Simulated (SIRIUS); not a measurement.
**ThS in SIRIUS: convergence with smearing width**

Input of the first run (smearing width 0.3 eV); the others differ in this setting and in those tied to it:

File sirius.json:

```json
{
  "control": {
    "processing_unit": "cpu",
    "verbosity": 2,
    "num_bands_to_print": 22,
    "print_forces": true,
    "print_stress": true
  },
  "parameters": {
    "electronic_structure_method": "pseudopotential",
    "xc_functionals": ["XC_GGA_X_PBE", "XC_GGA_C_PBE"],
    "gk_cutoff": 8.4,
    "pw_cutoff": 16.8,
    "ngridk": [8, 8, 8],
    "shiftk": [0, 0, 0],
    "smearing": "gaussian",
    "smearing_width": 0.0110247967,
    "num_bands": 22,
    "num_mag_dims": 0,
    "num_dft_iter": 100,
    "energy_tol": 1e-08,
    "density_tol": 1e-06
  },
  "iterative_solver": {
    "type": "davidson",
    "min_tolerance": 1e-10
  },
  "mixer": {
    "type": "anderson",
    "beta": 0.7,
    "max_history": 8
  },
  "settings": {
    "tol_ne": 1e-10
  },
  "unit_cell": {
    "lattice_vectors": [
      [0.0, 0.707106781187, 0.707106781187],
      [0.707106781187, 0.0, 0.707106781187],
      [0.707106781187, 0.707106781187, 0.0]
    ],
    "lattice_vectors_scale": 7.5925052098,
    "atom_coordinate_units": "lattice",
    "atom_types": ["Th", "S"],
    "atom_files": {
      "S": "S.json",
      "Th": "Th.json"
    },
    "atoms": {
      "Th": [
        [0.0, 0.0, 0.0]
      ],
      "S": [
        [0.5, 0.5, 0.5]
      ]
    }
  }
}
```

Potentials or basis: PseudoDojo 0.5 PBE standard (scalar relativistic) with in-house norm-conserving actinide files, PBE (scalar relativistic).

Command:

```sh
$ upf_to_json S.upf
$ upf_to_json Th.upf
$ OMP_NUM_THREADS=1 sirius.scf --input=sirius.json --output=out.json --task=0
```

Hardware: 1 thread of Intel(R) Xeon(R) Platinum 8488C (Sapphire Rapids) (shared host).

| smearing width | energy less the tightest run, at zero smearing (meV/atom) | pressure (GPa) | SCF cycles | CPU time (s) | peak memory (GiB) |
| --- | --- | --- | --- | --- | --- |
| 0.3 eV | -3.90 | 2.53 | 27 | 80 | 0.34 |
| 0.2 eV | -2.66 | 2.48 | 25 | 73 | 0.35 |
| 0.136 eV | -1.75 | 2.45 | 31 | 94 | 0.35 |
| 0.1 eV | -1.10 | 2.44 | 24 | 70 | 0.34 |
| 0.05 eV | -0.24 | 2.44 | 26 | 81 | 0.35 |
| 0.025 eV | -0.02 | 2.45 | 25 | 69 | 0.35 |
| 0.01 eV | 0.00 | 2.46 | 26 | 70 | 0.35 |

Against the tightest run, the energy stays within 1 meV/atom from 0.05 eV on; the pressure stays within 0.1 GPa from 0.3 eV on. Narrower smearing needs a denser k mesh, so at a fixed mesh the narrowest width isn't the most accurate. The tightest run that finished is the yardstick and may itself not be fully converged.
